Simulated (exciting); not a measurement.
# MgTe (F-43m) in exciting: settings compared, part 2 of 2

exciting sodium. Earlier steps stand in the parts before.

## 3. Single point, PBEsol

The input, input.xml:

```xml
<input>
  <title>MgTe</title>
  <structure speciespath="./" tshift="false">
    <crystal scale="1">
      <basevect>0.000000000000 6.107592612284 6.107592612284</basevect>
      <basevect>6.107592612284 0.000000000000 6.107592612284</basevect>
      <basevect>6.107592612284 6.107592612284 0.000000000000</basevect>
    </crystal>
    <species speciesfile="Te.xml" rmt="2.3">
      <atom coord="0.250000000000 0.250000000000 0.250000000000"/>
    </species>
    <species speciesfile="Mg.xml" rmt="2">
      <atom coord="0.000000000000 0.000000000000 0.000000000000"/>
    </species>
  </structure>
  <groundstate do="fromscratch" ngridk="7 7 7" rgkmax="7.8" gmaxvr="14" lmaxapw="10" lmaxmat="10" lmaxvr="8" xctype="GGA_PBE_SOL" stype="Gaussian" swidth="0.00073499" nempty="10" ValenceRelativity="iora*" epsengy="1e-05" epspot="1e-05" maxscl="60" tforce="true" outputlevel="normal"/>
</input>
```

Potentials or basis: all-electron LAPW+lo, shipped species files, valence relativity iora*.

On the command line:

```bash
OMP_NUM_THREADS=1 exciting_smp
```

INFO.OUT:

```text
================================================================================
EXCITING SODIUM started
[... 10 lines left out ...]

 Lattice vectors (cartesian) :
      0.0000000000      6.1075926123      6.1075926123
      6.1075926123      0.0000000000      6.1075926123
      6.1075926123      6.1075926123      0.0000000000

 Reciprocal lattice vectors (cartesian) :
     -0.5143749515      0.5143749515      0.5143749515
      0.5143749515     -0.5143749515      0.5143749515
      0.5143749515      0.5143749515     -0.5143749515

 Unit cell volume                           :     455.6592374020
 Brillouin zone volume                      :       0.5443765715

 Species :    1 (Te)
     parameters loaded from                 :    Te.xml
     name                                   :    tellurium
     nuclear charge                         :     -52.00000000
     electronic charge                      :      52.00000000
     atomic mass                            :  232600.57070000
     muffin-tin radius                      :       2.30000000
     # of radial points in muffin-tin       :     400

     atomic positions (lattice) :
       1 :   0.25000000  0.25000000  0.25000000

 Species :    2 (Mg)
     parameters loaded from                 :    Mg.xml
     name                                   :    magnesium
     nuclear charge                         :     -12.00000000
     electronic charge                      :      12.00000000
     atomic mass                            :   44305.30463000
     muffin-tin radius                      :       2.00000000
     # of radial points in muffin-tin       :     300

     atomic positions (lattice) :
       1 :   0.00000000  0.00000000  0.00000000

 Total number of atoms per unit cell        :       2

 Spin treatment                             :    spin-unpolarised

 Number of Bravais lattice symmetries       :      48
 Number of crystal symmetries               :      24

 k-point grid                               :       7    7    7
 Total number of k-points                   :      30
 k-point set is reduced with crystal symmetries

 R^MT_min * |G+k|_max (rgkmax)              :       7.80000000
 Species with R^MT_min                      :       2 (Mg)
 Maximum |G+k| for APW functions            :       3.90000000
 Maximum |G| for potential and density      :      14.00000000

 G-vector grid sizes                        :      40    40    40
 Total number of G-vectors                  :   21187

 Maximum angular momentum used for
     APW functions                          :      10
     computing H and O matrix elements      :      10
     potential and density                  :       8
     inner part of muffin-tin               :       2

 Total nuclear charge                       :     -64.00000000
 Total electronic charge                    :      64.00000000
 Total core charge                          :      38.00000000
 Total valence charge                       :      26.00000000

 Number of empty states                     :      10
 Total number of valence states             :      24

 Maximum Hamiltonian size                   :     493
 Maximum number of plane-waves              :     471
 Total number of local-orbitals             :      22

 Exchange-correlation type                  :      22
     PBEsol, Phys. Rev. Lett. 100, 136406 (2008)
     Generalised gradient approximation (GGA)

 Smearing scheme                            :    Gaussian
 Smearing width                             :       0.00073499

 Using multisecant Broyden potential mixing
[... 16 lines left out ...]
+ SCF iteration number :    1                                                  +
++++++++++++++++++++++++++++++++++++++++++++++++++++++++++++++++++++++++++++++++
 Total energy                               :     -6996.57632730
 _______________________________________________________________
 Fermi energy                               :         0.10174616
 Kinetic energy                             :      7382.14108117
 Coulomb energy                             :    -14189.41118048
 Exchange energy                            :      -185.61623664
 Correlation energy                         :        -3.68999135

 DOS at Fermi energy (states/Ha/cell)       :         0.00000000

 Electron charges :
     core                                   :        38.00000000
     core leakage                           :         0.00216321
     valence                                :        26.00000000
     interstitial                           :         4.51586083
     charge in muffin-tin spheres :
                  atom     1    Te          :        49.23978124
                  atom     2    Mg          :        10.24435793
     total charge in muffin-tins            :        59.48413917
     total charge                           :        64.00000000
[... 678 lines left out ...]
 Electron charges :
     core                                   :        38.00000000
     core leakage                           :         0.00215368
     valence                                :        26.00000000
     interstitial                           :         4.61122508
     charge in muffin-tin spheres :
                  atom     1    Te          :        49.11159961
                  atom     2    Mg          :        10.27717530
     total charge in muffin-tins            :        59.38877492
     total charge                           :        64.00000000

 Estimated fundamental gap                  :         0.08445754
        valence-band maximum at    1      0.0000  0.0000  0.0000
     conduction-band minimum at    1      0.0000  0.0000  0.0000

 RMS change in effective potential (target) :  0.452036E-07  ( 0.100000E-04)
 Absolute change in total energy   (target) :  0.115713E-05  ( 0.100000E-04)
 Charge distance                   (target) :  0.389121E-08  ( 0.100000E-04)
 Abs. change in max-nonIBS-force   (target) :   0.00000      ( 0.500000E-04)

++++++++++++++++++++++++++++++++++++++++++++++++++++++++++++++++++++++++++++++++
| Convergency criteria checked for the last 2 iterations                       +
| Convergence targets achieved. Performing final SCF iteration                 +
++++++++++++++++++++++++++++++++++++++++++++++++++++++++++++++++++++++++++++++++
 Total energy                               :     -6993.98739697
 _______________________________________________________________
 Fermi energy                               :         0.11169712
 Kinetic energy                             :      7384.28008526
 Coulomb energy                             :    -14189.00009976
 Exchange energy                            :      -185.57775578
 Correlation energy                         :        -3.68962669

 DOS at Fermi energy (states/Ha/cell)       :         0.00000000

 Electron charges :
     core                                   :        38.00000000
     core leakage                           :         0.00215368
     valence                                :        26.00000000
     interstitial                           :         4.61122507
     charge in muffin-tin spheres :
                  atom     1    Te          :        49.11159962
                  atom     2    Mg          :        10.27717530
     total charge in muffin-tins            :        59.38877493
     total charge                           :        64.00000000

 Estimated fundamental gap                  :         0.08445754
        valence-band maximum at    1      0.0000  0.0000  0.0000
     conduction-band minimum at    1      0.0000  0.0000  0.0000

++++++++++++++++++++++++++++++++++++++++++++++++++++++++++++++++++++++++++++++++
+ Self-consistent loop stopped                                                 +
++++++++++++++++++++++++++++++++++++++++++++++++++++++++++++++++++++++++++++++++
 STATE.OUT is written

--------------------------------------------------------------------------------
- Writing atomic positions and forces                                          -
--------------------------------------------------------------------------------

 Atomic positions (lattice) :
 atom     1  Te  :     0.25000000    0.25000000    0.25000000
 atom     2  Mg  :     0.00000000    0.00000000    0.00000000

 Total atomic forces including IBS (cartesian) :
 atom     1  Te  :     0.00000000    0.00000000   -0.00000000
 atom     2  Mg  :     0.00000000    0.00000000    0.00000000

 Atomic force components including IBS (cartesian) :
 atom     1  Te  :    -0.00000000   -0.00000000   -0.00000000   HF force
                 :     0.00000000    0.00000000   -0.00000000   core correction
                 :     0.00000000    0.00000000    0.00000000   IBS correction
 atom     2  Mg  :     0.00000000    0.00000000    0.00000000   HF force
                 :    -0.00000000   -0.00000000    0.00000000   core correction
                 :    -0.00000000   -0.00000000    0.00000000   IBS correction

********************************************************************************
* Groundstate module stopped                                                   *
********************************************************************************

================================================================================
| EXCITING SODIUM stopped                                                      =
================================================================================
```

What came out:

| Property | Result |
| --- | --- |
| Free energy | -190316.0925 eV |
| Band gap on the k mesh | 2.30 eV, direct |
| All electrons inside the program's atomic spheres | Te 49.11; Mg 10.28 (radii Te 2.3, Mg 2.0 bohr) |

Levels at points of the mesh, in eV from the valence-band top:
```
           k point  band 9  band 10  band 11  band 12  band 13  band 14  band 15  band 16  band 17  band 18
(0.00, 0.00, 0.00)  -35.02   -10.22     0.00     0.00     0.00     2.30     5.44     5.44     5.44     8.60
```

Caveat: spin-orbit coupling is left out, which moves the levels of the heavy elements.
